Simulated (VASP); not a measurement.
# Cr (P6_3/mmc) in VASP: a series of runs

Runs on Cr. Level: LDA. Tasks: single point.

Everything below comes from runs of VASP 6.6.1. Logs are shortened: lines on timing, memory, paths and dates and some standing lists are left out, and cuts for length are marked.

## Step 1: Starting point

Symmetry: P6_3/mmc, No. 194, hexagonal system. The conventional cell has a = 2.714 Å, b = 2.714 Å, c = 4.410 Å, α = 90.00°, β = 90.00°, γ = 120.00°. Cr (site symmetry -6m2) has 12 Cr at 2.71 Å as nearest neighbours.

This isn't the form of Cr at room conditions, which is bcc.

## Step 2: Single point, LDA, collinear spin, typed start

INCAR reads:

```
PREC = Accurate ; ENCUT = 520
EDIFF = 1E-6 ; ISMEAR = -1
SIGMA = 0.03 ; LREAL = False
LASPH = True ; NELM = 150
ALGO = Normal ; ISIF = 2
LWAVE = False ; LCHARG = False
ISPIN = 2 ; MAGMOM = 3 3
LORBIT = 11 ; LMAXMIX = 4
NBANDS = 23
```

KPOINTS reads:

```
regular mesh
0
Gamma
  12 12 7
```

POSCAR reads:

```
Cr
1.0
    2.7140000000      0.0000000000      0.0000000000
   -1.3570000000      2.3503929459      0.0000000000
    0.0000000000      0.0000000000      4.4100000000
Cr
2
Direct
    0.3333333333      0.6666666667      0.2500000000
    0.6666666667      0.3333333333      0.7500000000
```

Potentials or basis: VASP PAW LDA potentials, release 64 (Cr_pv).

On the command line:

```bash
cat potpaw_LDA.64/Cr_pv/POTCAR > POTCAR
mpirun -np 1 vasp_std > vasp.out
```

OUTCAR:

```text
PREC = Accurate
   ENCUT = 520
   EDIFF = 1E-6
   ISMEAR = -1
   LREAL = False
   LASPH = True
   NELM = 150
   ISIF = 2
   ISPIN = 2
   LORBIT = 11

 ion  position               nearest neighbor table
   1  0.333  0.667  0.250-   2 2.71   2 2.71   2 2.71   2 2.71   2 2.71   2 2.71
   2  0.667  0.333  0.750-   1 2.71   1 2.71   1 2.71   1 2.71   1 2.71   1 2.71

  LATTYP: Found a hexagonal cell.
 ALAT       =     2.7140000000
 C/A-ratio  =     1.6249078850

  Lattice vectors:

 A1 = (   2.7140000000,   0.0000000000,   0.0000000000)
 A2 = (  -1.3570000000,   2.3503929459,   0.0000000000)
 A3 = (   0.0000000000,   0.0000000000,   4.4100000000)

Analysis of symmetry for initial positions (statically):
=====================================================================
 Subroutine PRICEL returns:
 Original cell was already a primitive cell.

 Routine SETGRP: Setting up the symmetry group for a
 hexagonal supercell.

 Subroutine GETGRP returns: Found 24 space group operations
 (whereof 12 operations were pure point group operations)
 out of a pool of 24 trial point group operations.

The static configuration has the point symmetry D_3d.
 The point group associated with its full space group is D_6h.

Analysis of symmetry for dynamics (positions and initial velocities):
=====================================================================
 Subroutine PRICEL returns:
 Original cell was already a primitive cell.

 Routine SETGRP: Setting up the symmetry group for a
 hexagonal supercell.

 Subroutine GETGRP returns: Found 24 space group operations
 (whereof 12 operations were pure point group operations)
 out of a pool of 24 trial point group operations.

The dynamic configuration has the point symmetry D_3d.
 The point group associated with its full space group is D_6h.

Analysis of structural, dynamic, and magnetic symmetry:
=====================================================================
 Subroutine PRICEL returns:
 Original cell was already a primitive cell.

 Routine SETGRP: Setting up the symmetry group for a
 hexagonal supercell.

 Subroutine GETGRP returns: Found 24 space group operations
 (whereof 12 operations were pure point group operations)
 out of a pool of 24 trial point group operations.

The overall configuration has the point symmetry D_3d.
 The point group associated with its full space group is D_6h.

[... 115 lines left out ...]
   IALGO  =     38    algorithm
   IMIX   =      4    mixing-type and parameters
     AMIX     =   0.40;   BMIX     =  1.00
     AMIX_MAG =   1.60;   BMIX_MAG =  1.00
  volume/ion in A,a.u.               =      14.07        94.92
  Fermi-wavevector in a.u.,A,eV,Ry     =   1.552681  2.934142 32.801180  2.410819
  Thomas-Fermi vector in A             =   2.657021
   LORBIT       =     11    0 simple, 1 ext, 2 COOP (PROOUT), +10 PAW based schemes
   GGA     = CA    functional components
   LHFCALC =     F    Hartree Fock is set to
   AEXX    =    0.0000 exact exchange contribution
   IVDW    =     0    specifies the selected vdW correction
   LEPSILON=     F    determine dielectric tensor
   LRPA    =     F    only Hartree local field effects (RPA)
 spin polarized calculation
  energy-cutoff  :      520.00
  volume of cell :       28.13
 maximum number of plane-waves:       771
   NGX = 11   NGY = 11   NGZ = 17

 number of electron      24.0000005 magnetization       0.9967253

 Free energy of the ion-electron system (eV)
  ---------------------------------------------------
  ext. energy  EPLUGINS =         0.00000000
  ---------------------------------------------------
  free energy    TOTEN  =       -19.45249133 eV

  energy without entropy =      -19.43918245  energy(sigma->0) =      -19.44583689

 E-fermi :   8.0290     XC(G=0): -12.8662

 val. band max:        8.0270314629   @ k =   0.0833   0.0833   0.0000
 cond. band min:       8.0310412959   @ k =   0.1667   0.0833   0.4286
 fundamental gap:      0.0040098330
 Fermi energy:         8.0290039731

 spin component 1

 k-point     1 :       0.0000    0.0000    0.0000
  band No.  band energies     occupation
      1     -34.8511      1.00000
      2     -34.4677      1.00000
      3     -34.4677      1.00000
      4     -34.3993      1.00000
      5     -34.3993      1.00000
      6     -34.3493      1.00000
[... 613 lines left out ...]
     22      18.1110      0.00000
     23      22.4745      0.00000

 [... further k-points ...]

 spin component 2

 k-point     1 :       0.0000    0.0000    0.0000
  band No.  band energies     occupation
      1     -34.4451      1.00000
      2     -34.0415      1.00000
      3     -34.0415      1.00000
      4     -33.9725      1.00000
      5     -33.9725      1.00000
      6     -33.9371      1.00000
[... 613 lines left out ...]
     22      18.3671      0.00000
     23      22.7087      0.00000

 [... further k-points ...]

------------------------ aborting loop because EDIFF is reached ----------------------------------------

  FORCE on cell =-STRESS in cart. coord.  units (eV):
  Direction    XX          YY          ZZ          XY          YZ          ZX
  --------------------------------------------------------------------------------------
  -------------------------------------------------------------------------------------
  Total       -7.1588017     -7.1588017     -5.9359153     -0.0000000      0.0000000      0.0000000
  in kB     -407.7199911   -407.7199911   -338.0721309     -0.0000000      0.0000000      0.0000000
  external PRESSURE =    -384.5040377 kB  Pullay stress =       0.0000000 kB

 VOLUME and BASIS-vectors are now :
 -----------------------------------------------------------------------------
  energy-cutoff  :      520.00
  volume of cell :       28.13
      direct lattice vectors                 reciprocal lattice vectors
     2.714000000  0.000000000  0.000000000     0.368459838  0.212730387  0.000000000
    -1.357000000  2.350392946  0.000000000     0.000000000  0.425460773  0.000000000
     0.000000000  0.000000000  4.410000000     0.000000000  0.000000000  0.226757370

 POSITION                                       TOTAL-FORCE (eV/Angst)
 -----------------------------------------------------------------------------------
     -0.00000      1.56693      1.10250         0.000000      0.000000      0.000000
      1.35700      0.78346      3.30750        -0.000000      0.000000      0.000000
 -----------------------------------------------------------------------------------
    total drift:                               -0.000000      0.000000     -0.000000

  FREE ENERGIE OF THE ION-ELECTRON SYSTEM (eV)
  ---------------------------------------------------
  free  energy   TOTEN  =       -19.4524913346 eV

  energy  without entropy=      -19.4391824512  energy(sigma->0) =      -19.44583689

 total charge

# of ion       s       p       d       tot
------------------------------------------
    1        0.377   6.273   4.078  10.728
    2        0.377   6.273   4.078  10.728
--------------------------------------------------
tot          0.755  12.547   8.155  21.457

 magnetization (x)

# of ion       s       p       d       tot
------------------------------------------
    1        0.002   0.014   0.442   0.459
    2        0.002   0.014   0.442   0.459
--------------------------------------------------
tot          0.004   0.029   0.884   0.918
```

stdout:

```text
POSCAR found type information on POSCAR Cr
 POSCAR found :  1 types and       2 ions
 scaLAPACK will be used
 LDA part: xc-table for (Slater(with rela. corr.)+CA(PZ))
 , standard interpolation
 POSCAR, INCAR and KPOINTS ok, starting setup
 FFT: planning ... GRIDC
 FFT: planning ... GRID_SOFT
 FFT: planning ... GRID
 WAVECAR not read
 entering main loop
```

Run time: 89 s. Hardware: 1 thread of Intel Xeon Platinum 8259CL at 2.50GHz (Skylake/Cascade Lake), shared host; peak memory 0.17 GiB.

Results:

```yaml
Free_energy: -19.4525 eV
Pressure: -38.5 GPa
Band_gap_on_the_k_mesh: none (metal or under the smearing width)
Net_moment: 1.00 μB per cell
Site_moments: Cr +0.46 μB
Valence_electrons_inside_the_program's_atomic_spheres: Cr 10.73
```

Stress tensor (GPa, compression positive):
```
-40.77   0.00   0.00
  0.00 -40.77   0.00
  0.00   0.00 -33.81
```

Caveat: the pressure on the cell as given is tens of GPa.

## Step 3: Single point, LDA, collinear spin, typed start

INCAR reads:

```
ALGO     = Fast           # electronic algorithm
EDIFF    = 1E-7           # SCF threshold, eV
ENCUT    = 520            # plane-wave cutoff, eV
GGA      = CA             # functional
ISIF     = 2              # what is computed and relaxed
ISMEAR   = -1             # smearing method
ISPIN    = 2              # spin polarisation
LASPH    = True           # aspherical terms in the spheres
LCHARG   = False          # write CHGCAR
LMAXMIX  = 4              # l up to which the mixer works
LORBIT   = 11             # projections on sites
LREAL    = False          # projectors in reciprocal space
LWAVE    = False          # write WAVECAR
MAGMOM   = 3 -3           # initial moments
NBANDS   = 23             # bands
NELM     = 150            # most SCF steps
PREC     = Accurate       # precision mode
SIGMA    = 0.03           # smearing width, eV
```

KPOINTS reads:

```
k-points
0
Gamma
  12 12 7
```

POSCAR is that of step 2.

Potentials or basis: VASP PAW LDA potentials, release 64 (Cr_pv).

On the command line:

```bash
cat potpaw_LDA.64/Cr_pv/POTCAR > POTCAR
mpirun -np 1 vasp_std > vasp.out
```

Wall time 1.9 min (1 thread of Intel Xeon Platinum 8259CL at 2.50GHz (Skylake/Cascade Lake), shared host); peak memory 0.18 GiB.

The run converged. Its results:

- Free energy: -19.4476 eV
- Pressure: -39.2 GPa
- Band gap on the k mesh: none (metal or under the smearing width)
- Net moment: 0.00 μB per cell
- Valence electrons inside the program's atomic spheres: Cr 10.73

Stress tensor (GPa, compression positive):
```
-41.81   0.00   0.00
  0.00 -41.81   0.00
  0.00   0.00 -33.92
```

Levels at points of the mesh, in eV from the Fermi level:
Spin up:
```
           k point  band 9  band 10  band 11  band 12  band 13  band 14  band 15  band 16
(0.00, 0.00, 0.00)   -0.32    -0.31    -0.31     0.07     0.07     0.52     0.52     0.67
(0.50, 0.00, 0.00)   -2.53    -0.87    -0.45    -0.35     0.08     1.95     2.06     2.12
```
Spin down:
```csv
k point,band 8,band 9,band 10,band 11,band 12,band 13,band 14,band 15,band 16,band 17
"(0.00, 0.00, 0.00)",-3.30,-0.32,-0.31,-0.31,0.07,0.07,0.52,0.52,0.67,1.78
"(0.50, 0.00, 0.00)",-2.84,-2.53,-0.87,-0.45,-0.35,0.08,1.95,2.06,2.12,3.28
```

Caveat: the starting moments collapsed, and a magnetic state may lie lower; the pressure on the cell as given is tens of GPa.
